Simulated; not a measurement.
**PbCN₂ — quadrupolar parameters**

The cell is a Materials Project structure (computed, not necessarily an observed phase), atoms as given.

```cif
data_structure
_symmetry_space_group_name_H-M 'P 1'
_symmetry_Int_Tables_number 1
_cell_length_a 5.5437
_cell_length_b 3.8614
_cell_length_c 12.0141
_cell_angle_alpha 90.000
_cell_angle_beta 90.000
_cell_angle_gamma 90.000
_cell_volume 257.18
loop_
_atom_site_label
_atom_site_type_symbol
_atom_site_fract_x
_atom_site_fract_y
_atom_site_fract_z
_atom_site_occupancy
Pb1 Pb 0.88654 0.25000 0.13419 1
Pb2 Pb 0.11346 0.75000 0.86581 1
Pb3 Pb 0.38654 0.25000 0.36581 1
Pb4 Pb 0.61346 0.75000 0.63419 1
C5 C 0.61863 0.25000 0.90054 1
C6 C 0.38137 0.75000 0.09946 1
C7 C 0.11863 0.25000 0.59946 1
C8 C 0.88137 0.75000 0.40054 1
N9 N 0.67377 0.75000 0.43987 1
N10 N 0.32623 0.25000 0.56013 1
N11 N 0.17377 0.75000 0.06013 1
N12 N 0.82623 0.25000 0.93987 1
N13 N 0.08022 0.75000 0.35734 1
N14 N 0.91978 0.25000 0.64266 1
N15 N 0.58022 0.75000 0.14266 1
N16 N 0.41978 0.25000 0.85734 1
```

Atom numbers follow the list; atoms alike are taken as one site, whose name carries the number of the first.

All values are calculated (DFT, PBE, plane waves and PAW, scalar-relativistic, 420 eV cutoff, Γ-centred 5×7×3 k-points, Fermi–Dirac smearing 0.02 eV), not measured.

C_Q = eQV_zz/h, which is 24.18 MHz for Q = 1 b and V_zz = 10²¹ V/m²; η = (V_xx − V_yy)/V_zz.

¹⁴N: I = 1, Q = 20.44 mb. Nuclear quadrupole moments: year-2017 set (Pyykkö).

```csv
site,atoms (order as listed),first shell,V_zz (10²¹ V/m²),η,C_Q (MHz)
Pb,"1, 2, 3, 4",5 N at 2.36–2.66 Å,-22.0,0.12,–
C,"5, 6, 7, 8","2 N at 1.22–1.24 Å, angle 177°; also 1 Pb at 3.18 Å",-3.33,0.01,–
N9,"9, 10, 11, 12",1 C at 1.24 Å; also 3 Pb at 2.36–2.66 Å,1.58,0.41,0.782
N13,"13, 14, 15, 16",1 C at 1.22 Å; also 2 Pb at 2.57 Å,-0.46,0.65,-0.229
```

At Pb V_zz points along its shortest bond, to N (within 5°). At C V_zz points along the line of its two bonds (within 1°). At N9 V_zz points along its bond to C (within 12°).

Pb, C have no stable isotope with a ground-state quadrupole moment in the table, so no C_Q is given.

The largest force is 0.4 eV/Å, so the atoms aren't at the calculated equilibrium and relaxing them would move these values. Spin–orbit coupling is left out, which by the program's warning shifts gradients at and beside Pb by some per cent, and by up to a factor of two.

Timing: the run behind this (16 atoms in its input) took 20 s of wall time on one thread of Intel Xeon 6975P-C (Granite Rapids), with a peak memory of 0.78 GiB. Launch command: `dft run input.yaml --threads 1 --pin off --max-ram 3072MiB --backend cpu --events-out ev --progress --plain --runs-dir out`. The host was shared, and the program was a development build.
